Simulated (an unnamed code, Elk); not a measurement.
**Bands of Sr**

```
CELL_PARAMETERS angstrom
-2.40221 2.40221 2.40221
2.40221 -2.40221 2.40221
2.40221 2.40221 -2.40221
ATOMIC_POSITIONS crystal
Sr 0.00000 0.00000 0.00000
```

Structure from Materials Project entry mp-95 (possibly hypothetical), not relaxed further.

Method: Elk 11.2.3 with local patches, DFT, PBE, all-electron APW+lo, Dirac cores, scalar-relativistic bands with second-variational spin-orbit coupling.

Sampling and basis: a Γ-centred 10×10×10 k mesh, Fermi–Dirac smearing of 0.0816 eV, R·Kmax = 8 on the mean sphere radius, lmax = 10, no spin polarisation; local orbitals for empty d or f shells were added to the species files; the unnamed code's LAPW agrees with Elk's plain run of this crystal in finding no gap (where the two part, Elk's levels and gaps are left out); second-variational spin–orbit splittings of p shells run somewhat low.

Points in fractions of the reciprocal vectors of this cell: Γ (0, 0, 0), H (0.5, -0.5, 0.5), N (0, 0, 0.5), P (0.25, 0.25, 0.25). The path joins them by straight lines in the order Γ–H–N–Γ–P–H–P–N; legs that retrace an earlier one aren't tabulated. Energies are in eV from the Fermi level.

**Question.** Metal or insulator at this level of theory?

**Answer.** No gap opens: metallic or semimetallic.

**Question.** Tabulate bands 8 to 13, counted from the lowest band of the run, along the path.

**Answer.** 
```
k (1/Å)  point  band 8  band 9  band 10  band 11  band 12  band 13
   0.00      Γ  -18.12   -3.63    -3.63     2.36     2.36     2.36
   0.26         -18.13   -3.29    -3.29     2.22     2.22     2.24
   0.52         -18.17   -2.37    -2.37     1.79     1.79     2.07
   0.78         -18.21   -1.12    -1.12     0.76     0.76     2.26
   1.05         -18.25   -0.23    -0.23     0.11     0.11     2.85
   1.31      H  -18.26   -0.12    -0.12    -0.12    -0.12     3.43
   1.54         -18.25   -0.08    -0.08    -0.02    -0.02     2.53
   1.77         -18.21   -0.16    -0.16     0.02     0.02     1.99
   2.00         -18.16   -0.73    -0.73     0.15     0.15     1.44
   2.23      N  -18.15   -0.99    -0.99     0.21     0.21     1.22
   2.46         -18.14   -1.65    -1.65     0.67     0.67     1.35
   2.69         -18.13   -2.64    -2.64     1.44     1.44     1.71
   2.93         -18.12   -3.37    -3.37     2.15     2.15     2.17
   3.16      Γ  -18.12   -3.63    -3.63     2.36     2.36     2.36
   3.44         -18.12   -3.24    -3.24     2.02     2.02     2.02
   3.72         -18.14   -2.18    -2.18     1.21     1.21     1.23
   4.01         -18.18   -0.73    -0.73     0.61     0.61     0.64
   4.29      P  -18.22    0.29     0.29     0.37     0.37     0.37
   4.57         -18.18    0.20     0.20     0.23     0.23     0.28
   4.86         -18.19    0.14     0.14     0.19     0.19     0.58
   5.14         -18.24   -0.02    -0.02     0.00     0.00     1.98
   5.42      H  -18.26   -0.12    -0.12    -0.12    -0.12     3.43
   6.56      P  -18.22    0.29     0.29     0.37     0.37     0.37
   6.77         -18.19   -0.13    -0.13     0.22     0.22     0.64
   6.99         -18.16   -0.75    -0.75     0.20     0.20     1.02
   7.21      N  -18.15   -0.99    -0.99     0.21     0.21     1.22
```

Wall time of the runs: unnamed code, 1.6 s on one thread (processor not recorded). The unnamed code was a development build.
